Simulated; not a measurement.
**ScPt: strain energy, fitted**

ScPt, Pm-3m, a = 3.284 Å. The structure is a COD entry; whether it is the stable form wasn't checked. The program: r2SCAN, PAW, 500 eV, Γ-centred 12×12×12 mesh on 2 atoms, Gaussian smearing 0.10 eV; no spin polarisation. Series: uniaxial strain along a, with b, c and atoms relaxed; x is the strain in per cent. y is the free energy over the unstrained cell, V0 = 17.715 Å³/atom.

| x (%) | y (meV/atom) |
| --- | --- |
| -3.0 | ? |
| -2.0 | 0.76 |
| -1.0 | 0.25 |
| 0.0 | 0.00 |
| 1.0 | 0.25 |
| 2.0 | 1.12 |
| 3.0 | 2.96 |

Q: Fit y = c2 x² + c3 x³ to the other rows, turn c2 into a modulus, and predict the missing energy.

A: Least squares on the rows shown. y = 0.2429 x² + 0.02767 x³. In eV per unit strain² c2 is 2.429; this is Young's modulus along the axis (E = ½ Y V0 ε²): 2 × 2.429 × 160.2 / (17.715) = 44 GPa. Energies this small carry numerical noise of a few hundredths of a meV. With a term in x⁴ added, the coefficient of x² becomes 0.2197, 10 % less, which shows how far this figure hangs on the form. At x = -3.0 the fit asked for gives 1.44 meV/atom. The run gave 1.28 meV/atom, so the fit is 0.16 meV/atom too high, 5.4 % of the span of the series, against an rms of 0.04 meV/atom on the fitted rows. The row lies outside the fitted range. With a term in x⁴ added, a fit to the same known rows predicts 1.72 meV/atom, further off still.

Spin–orbit coupling is left out, which can shift energies with elements as heavy as these.

Wall time of the runs with 2 atoms in the input, where recorded: r2SCAN single point, 4.1 s; r2SCAN cell relaxation (6 runs), 82 s to 1.8 min each. They ran on one thread (processor not recorded). Launch command of the longest: `dft run input.yaml --threads 1 --pin off --max-ram 1331MiB --backend cpu --events-out ev --progress --plain --runs-dir out`. Each time covers all that its run computed. The program was a development build.
